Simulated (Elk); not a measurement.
## Si: the change of largest V_zz with volume scale

Results calculated with Elk 11.2.3 patched, not measured. All-electron APW+lo DFT of a crystal at fixed atoms, scaled to volume_scale times the given cell; pressure positive in compression, energy less spherical unpolarised free atoms, largest_vzz the field gradient of largest size among the nuclei.

The cell before it is scaled or strained (space group Imma, No. 74):
```
Si
1.0
     -2.2510     2.3685     1.2750
      2.2510    -2.3685     1.2750
      2.2510     2.3685    -1.2750
Si
2
Direct
  0.80700 0.55700 0.25000
  0.19300 0.44300 0.75000
```

Settings of every row: method all-electron APW+lo; functional PBE; relativity scalar; k mesh 15x15x15; filling fermi-dirac; smearing width 0.0544 eV; radius times cutoff 8; density cutoff 16 1/bohr; wave l max 10; potential l max 7; inner l max 3; radial mesh scale 2; empty states per atom 8; radial step 4; loop limit 120; point nuclei yes; added local orbitals Si d.

Atom:
| element | start moment (sign of the seed field) | sphere radius (Å) |
| --- | --- | --- |
| Si | 0 | 1.0954 |
| Si | 0 | 1.0954 |

Limits: no gap: field gradients move with the k mesh.

| row | volume scale | V (Å³/atom) | largest V_zz (1e21 V/m^2) |
| --- | --- | --- | --- |
| 1 | 0.94 | 12.78 | -2.745 |
| 2 | 0.96 | 13.051 | -2.693 |
| 3 | 0.98 | 13.323 | -2.637 |
| 4 | 0.99 | 13.459 | -2.609 |
| 5 | 1.01 | 13.731 | -2.553 |
| 6 | 1.02 | 13.867 | -2.526 |
| 7 | 1.04 | 14.139 | ? |
| 8 | 1.06 | 14.411 | -2.421 |

Question: what largest V_zz should row 7 give?

Worked fit of largest V_zz. Take t = volume scale − 0.99. The shown rows have t = -0.05, -0.03, -0.01, 0, 0.02, 0.03, 0.07. Their means are 0.0042857 and -2.5977 1e21 V/m^2; the sums about the means are S_tt = 0.009571 and S_ty = 0.02603, whose ratio is the slope. Least squares give largest V_zz = −2.6094 + 2.72 × t 1e21 V/m^2. The rows lie off it by 0.000, -0.002, 0.000, 0.000, 0.002, 0.002, -0.002. The withheld row has t = 0.05, so the fit gives −2.6094 + 2.72 × (0.05) = -2.473 1e21 V/m^2.

The calculation gave -2.472 1e21 V/m^2. The fit lies 0.001 1e21 V/m^2 (0.31 % of the column's range) below it, one unit of the last digit.

Time and hardware: 8 timed runs behind this (inputs of 2 atoms) needed 2 to 4.1 min of wall time each (median 2.9 min), on one thread of Arm Neoverse N1 or Arm Neoverse V2. Launch command: `OMP_NUM_THREADS=1 elk`. The hosts were shared with other jobs.
